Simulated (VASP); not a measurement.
# Mn2As (P4/nmm) in VASP: single point with PBE

Aim: the single point of Mn2As with PBE.

All numbers are computed with VASP 6.6.1; they aren't measurements. Logs are shortened: lines on timing, memory, paths and dates and some standing lists are left out, and cuts for length are marked.

## Step 1: The crystal as given

Symmetry: P4/nmm, No. 129, tetragonal system. The conventional cell has a = 3.615 Å, b = 3.615 Å, c = 6.335 Å, α = 90.00°, β = 90.00°, γ = 90.00°. Mn (site symmetry 4mm) is surrounded by 5 As at 2.44 to 2.62 Å. Mn (site symmetry -4m2) has 4 As at 2.45 Å and 4 Mn at 2.56 Å as nearest neighbours. As (site symmetry 4mm) has 9 Mn at 2.44 to 2.62 Å as nearest neighbours.

The cell is a database's computed one.

## Step 2: Single point, PBE, collinear spin, typed start

Input file INCAR:

```
PREC = Accurate ; ENCUT = 520
EDIFF = 1E-6 ; ISMEAR = 0
SIGMA = 0.1 ; LREAL = F
LASPH = T ; NELM = 150
ALGO = Fast ; ISIF = 2
LWAVE = F ; LCHARG = F
ISPIN = 2 ; MAGMOM = 4 4 4 4 0 0
LORBIT = 11 ; LMAXMIX = 4
GGA = PE ; NBANDS = 44
```

Input file KPOINTS:

```
regular mesh
0
Gamma
  6 6 4
```

Input file POSCAR:

```
Mn2As
1.0
    3.6150150300      0.0000000000      0.0000000000
    0.0000000000      3.6150150300      0.0000000000
    0.0000000000      0.0000000000      6.3349170700
Mn As
4 2
Direct
    0.5000000000      0.0000000000      0.3528180100
    0.5000000000      0.5000000000      0.0000000000
    0.0000000000      0.0000000000      0.0000000000
    0.0000000000      0.5000000000      0.6471819900
    0.5000000000      0.0000000000      0.7383260100
    0.0000000000      0.5000000000      0.2616739900
```

Potentials or basis: VASP PAW PBE potentials, release 64 (Mn_pv, As).

Started as:

```bash
cat potpaw_PBE.64/Mn_pv/POTCAR potpaw_PBE.64/As/POTCAR > POTCAR
mpirun -np 1 vasp_std > vasp.out
```

OUTCAR:

```text
PREC = Accurate
   ENCUT = 520
   EDIFF = 1E-6
   ISMEAR = 0
   LREAL = F
   LASPH = T
   NELM = 150
   ISIF = 2
   ISPIN = 2
   LORBIT = 11
   GGA = PE

 ion  position               nearest neighbor table
   1  0.500  0.000  0.353-   5 2.44   6 2.62   6 2.62   6 2.62   6 2.62   2 2.87   3 2.87   3 2.87
                             2 2.87   4 3.16   4 3.16   4 3.16   4 3.16
   2  0.500  0.500  0.000-   5 2.45   6 2.45   5 2.45   6 2.45   3 2.56   3 2.56   3 2.56   3 2.56
                             1 2.87   4 2.87   1 2.87   4 2.87
   3  0.000  0.000  0.000-   5 2.45   6 2.45   6 2.45   5 2.45   2 2.56   2 2.56   2 2.56   2 2.56
                             1 2.87   1 2.87   4 2.87   4 2.87
   4  0.000  0.500  0.647-   6 2.44   5 2.62   5 2.62   5 2.62   5 2.62   2 2.87   2 2.87   3 2.87
                             3 2.87   1 3.16   1 3.16   1 3.16   1 3.16
   5  0.500  0.000  0.738-   1 2.44   2 2.45   3 2.45   2 2.45   3 2.45   4 2.62   4 2.62   4 2.62
                             4 2.62
   6  0.000  0.500  0.262-   4 2.44   3 2.45   2 2.45   3 2.45   2 2.45   1 2.62   1 2.62   1 2.62
                             1 2.62

  LATTYP: Found a simple tetragonal cell.
 ALAT       =     3.6150150300
 C/A-ratio  =     1.7523902439

  Lattice vectors:

 A1 = (   3.6150150300,   0.0000000000,   0.0000000000)
 A2 = (   0.0000000000,   3.6150150300,   0.0000000000)
 A3 = (   0.0000000000,   0.0000000000,   6.3349170700)

Analysis of symmetry for initial positions (statically):
=====================================================================
 Subroutine PRICEL returns:
 Original cell was already a primitive cell.

 Routine SETGRP: Setting up the symmetry group for a
 simple tetragonal supercell.

 Subroutine GETGRP returns: Found 16 space group operations
 (whereof  8 operations were pure point group operations)
 out of a pool of 16 trial point group operations.

The static configuration has the point symmetry D_2d.
 The point group associated with its full space group is D_4h.

Analysis of symmetry for dynamics (positions and initial velocities):
=====================================================================
 Subroutine PRICEL returns:
 Original cell was already a primitive cell.

 Routine SETGRP: Setting up the symmetry group for a
 simple tetragonal supercell.

 Subroutine GETGRP returns: Found 16 space group operations
 (whereof  8 operations were pure point group operations)
 out of a pool of 16 trial point group operations.

The dynamic configuration has the point symmetry D_2d.
 The point group associated with its full space group is D_4h.

Analysis of structural, dynamic, and magnetic symmetry:
=====================================================================
 Subroutine PRICEL returns:
 Original cell was already a primitive cell.

 Routine SETGRP: Setting up the symmetry group for a
 simple tetragonal supercell.

 Subroutine GETGRP returns: Found 16 space group operations
 (whereof  8 operations were pure point group operations)
 out of a pool of 16 trial point group operations.

The overall configuration has the point symmetry D_2d.
 The point group associated with its full space group is D_4h.

 Subroutine INISYM returns: Found 16 space group operations
 (whereof  8 operations are pure point group operations),
 and found     1 'primitive' translations

----------------------------------------------------------------------------------------

                                     Primitive cell

  volume of cell :      82.7868

  direct lattice vectors                    reciprocal lattice vectors
     3.615015030  0.000000000  0.000000000     0.276624023  0.000000000  0.000000000
     0.000000000  3.615015030  0.000000000     0.000000000  0.276624023  0.000000000
     0.000000000  0.000000000  6.334917070     0.000000000  0.000000000  0.157855263

  length of vectors
     3.615015030  3.615015030  6.334917070     0.276624023  0.276624023  0.157855263

  position of ions in fractional coordinates (direct lattice)
     0.500000000  0.000000000  0.352818010
     0.500000000  0.500000000  0.000000000
     0.000000000  0.000000000  0.000000000
     0.000000000  0.500000000  0.647181990
     0.500000000  0.000000000  0.738326010
     0.000000000  0.500000000  0.261673990
[... 65 lines left out ...]
   total plane-waves  NPLWV =  37632
   dimension x,y,z NGX =    28 NGY =   28 NGZ =   48
   dimension x,y,z NGXF=    56 NGYF=   56 NGZF=   96
   ions per type =               4   2
   NGX,Y,Z   is equivalent  to a cutoff of  12.88, 12.88, 12.60 a.u.
   NGXF,Y,Z  is equivalent  to a cutoff of  25.75, 25.75, 25.19 a.u.
 SYSTEM =  unknown system
   PREC   = accura    normal or accurate (medium, high low for compatibility)
   ISTART =      0    job   : 0-new  1-cont  2-samecut
   ICHARG =      2    charge: 1-file 2-atom 10-const
   ISPIN  =      2    spin polarized calculation?
   LNONCOLLINEAR =      F non collinear calculations
   LSORBIT =      F    spin-orbit coupling
   LASPH  =      T    aspherical Exc in radial PAW
   ENCUT  =  520.0 eV  38.22 Ry    6.18 a.u.   6.72  6.72 11.78*2*pi/ulx,y,z
   NELM   =    150;   NELMIN=  2; NELMDL= -5     # of ELM steps
   EDIFF  = 0.1E-05   stopping-criterion for ELM
   LREAL  =      F    real-space projection
   EDIFFG = 0.1E-04   stopping-criterion for IOM
   NSW    =      0    number of steps for IOM
   IBRION =     -1    ionic relax: 0-MD 1-quasi-New 2-CG
   NFREE  =      0    steps in history (QN), initial steepest desc. (CG)
   ISIF   =      2    stress and relaxation
   ISYM   =      2    0-nonsym 1-usesym 2-fastsym
   POTIM  = 0.5000    time-step for ionic-motion
   TEBEG  =    0.0;   TEEND  =   0.0 temperature during run
   PSTRESS=    0.0 pullay stress
   NELECT =      62.0000    total number of electrons
   NUPDOWN=      -1.0000    fix difference up-down
   EMIN   =  10.00;   EMAX   =-10.00  energy-range for DOS
   EFERMI =   0.00;   METHOD = LEGACY
   ISMEAR =     0;   SIGMA  =   0.10  broadening in eV -4-tet -1-fermi 0-gaus
   EFERMI_NEDOS =   21; number of points for ismear=-14 and -15
   IALGO  =     68    algorithm
   IMIX   =      4    mixing-type and parameters
     AMIX     =   0.40;   BMIX     =  1.00
     AMIX_MAG =   1.60;   BMIX_MAG =  1.00
  volume/ion in A,a.u.               =      13.80        93.11
  Fermi-wavevector in a.u.,A,eV,Ry     =   1.486683  2.809423 30.071951  2.210226
  Thomas-Fermi vector in A             =   2.599938
   LORBIT       =     11    0 simple, 1 ext, 2 COOP (PROOUT), +10 PAW based schemes
   GGA     = PE    functional components
   LHFCALC =     F    Hartree Fock is set to
   AEXX    =    0.0000 exact exchange contribution
   IVDW    =     0    specifies the selected vdW correction
   LEPSILON=     F    determine dielectric tensor
   LRPA    =     F    only Hartree local field effects (RPA)
 spin polarized calculation
 RMM-DIIS sequential band-by-band and
 Gauss-broadening in eV      SIGMA  =   0.10
  energy-cutoff  :      520.00
  volume of cell :       82.79
 maximum number of plane-waves:      2248
 NGX is ok and might be reduce to    28
   NGX = 13   NGY = 13   NGZ = 23

 number of electron      61.9999922 magnetization       9.9964453

 number of electron      61.9999922 magnetization      10.0044435

 Free energy of the ion-electron system (eV)
  ---------------------------------------------------
  ext. energy  EPLUGINS =         0.00000000
  ---------------------------------------------------
  free energy    TOTEN  =       -46.28394829 eV

  energy without entropy =      -46.26980833  energy(sigma->0) =      -46.27687831

 E-fermi :   8.8050     XC(G=0): -12.3198

 val. band max:        8.7960948219   @ k =   0.0000   0.0000   0.0000
 cond. band min:       8.8485806047   @ k =   0.0000   0.0000   0.2500
 fundamental gap:      0.0524857828
 Fermi energy:         8.8049949147

 spin component 1

 k-point     1 :       0.0000    0.0000    0.0000
  band No.  band energies     occupation
      1     -40.7673      1.00000
      2     -40.7673      1.00000
      3     -40.7510      1.00000
      4     -40.7510      1.00000
      5     -40.5066      1.00000
      6     -40.4957      1.00000
[... 1093 lines left out ...]
     42      11.8709      0.00000
     43      14.5786      0.00000

 [... further k-points ...]

 spin component 2

 k-point     1 :       0.0000    0.0000    0.0000
  band No.  band energies     occupation
      1     -37.9422      1.00000
      2     -37.9422      1.00000
      3     -37.8642      1.00000
      4     -37.7810      1.00000
      5     -37.6552      1.00000
      6     -37.6552      1.00000
[... 1093 lines left out ...]
     42      13.2665      0.00000
     43      15.3092      0.00000

 [... further k-points ...]

 [bands above 43 left out]

------------------------ aborting loop because EDIFF is reached ----------------------------------------

  FORCE on cell =-STRESS in cart. coord.  units (eV):
  Direction    XX          YY          ZZ          XY          YZ          ZX
  --------------------------------------------------------------------------------------
  -------------------------------------------------------------------------------------
  Total       -0.4873715     -0.4873715     -0.4634794      0.0000000      0.0000000      0.0000000
  in kB       -9.4321249     -9.4321249     -8.9697398      0.0000000      0.0000000      0.0000000
  external PRESSURE =      -9.2779966 kB  Pullay stress =       0.0000000 kB

 VOLUME and BASIS-vectors are now :
 -----------------------------------------------------------------------------
  energy-cutoff  :      520.00
  volume of cell :       82.79
      direct lattice vectors                 reciprocal lattice vectors
     3.615015030  0.000000000  0.000000000     0.276624023  0.000000000  0.000000000
     0.000000000  3.615015030  0.000000000     0.000000000  0.276624023  0.000000000
     0.000000000  0.000000000  6.334917070     0.000000000  0.000000000  0.157855263

 POSITION                                       TOTAL-FORCE (eV/Angst)
 -----------------------------------------------------------------------------------
      1.80751      0.00000      2.23507        -0.000000     -0.000000     -0.022067
      1.80751      1.80751      0.00000         0.000000     -0.000000     -0.000000
      0.00000      0.00000      0.00000        -0.000000      0.000000     -0.000000
      0.00000      1.80751      4.09984        -0.000000     -0.000000      0.022067
      1.80751      0.00000      4.67723        -0.000000     -0.000000      0.059731
      0.00000      1.80751      1.65768         0.000000      0.000000     -0.059731
 -----------------------------------------------------------------------------------
    total drift:                                0.000000      0.000000      0.000000

  FREE ENERGIE OF THE ION-ELECTRON SYSTEM (eV)
  ---------------------------------------------------
  free  energy   TOTEN  =       -46.2839482917 eV

  energy  without entropy=      -46.2698083319  energy(sigma->0) =      -46.27687831

 total charge

# of ion       s       p       d       tot
------------------------------------------
    1        0.251   6.219   5.119  11.590
    2        0.313   6.321   5.229  11.863
    3        0.313   6.321   5.229  11.863
    4        0.251   6.219   5.119  11.590
    5        1.180   1.591   0.107   2.878
    6        1.180   1.591   0.107   2.878
--------------------------------------------------
tot          3.490  28.262  20.912  52.664

 magnetization (x)

# of ion       s       p       d       tot
------------------------------------------
    1        0.015   0.006   3.027   3.049
    2        0.004   0.005   2.019   2.029
    3        0.004   0.005   2.019   2.029
    4        0.015   0.006   3.027   3.049
    5       -0.001  -0.118   0.007  -0.112
    6       -0.001  -0.118   0.007  -0.112
--------------------------------------------------
tot          0.036  -0.214  10.107   9.930
```

Run time: 3 min. Hardware: 1 thread of Intel Xeon Platinum 8488C (Sapphire Rapids), shared host; peak memory 0.31 GiB.

What came out:

```
Free energy                                           : -46.2839 eV
Pressure                                              : -0.9 GPa
Largest force                                         : 0.060 eV/Å
Band gap on the k mesh                                : none (metal or under the smearing width)
Net moment                                            : 10.00 μB per cell
Site moments                                          : Mn +3.05, +2.03; As -0.11 μB
Valence electrons inside the program's atomic spheres : Mn 11.59, 11.86; As 2.88
```

Forces in eV/Å, atoms in the order of the input:
```
Mn   0.000  0.000 -0.022
Mn   0.000  0.000  0.000
Mn   0.000  0.000  0.000
Mn   0.000  0.000  0.022
As   0.000  0.000  0.060
As   0.000  0.000 -0.060
```
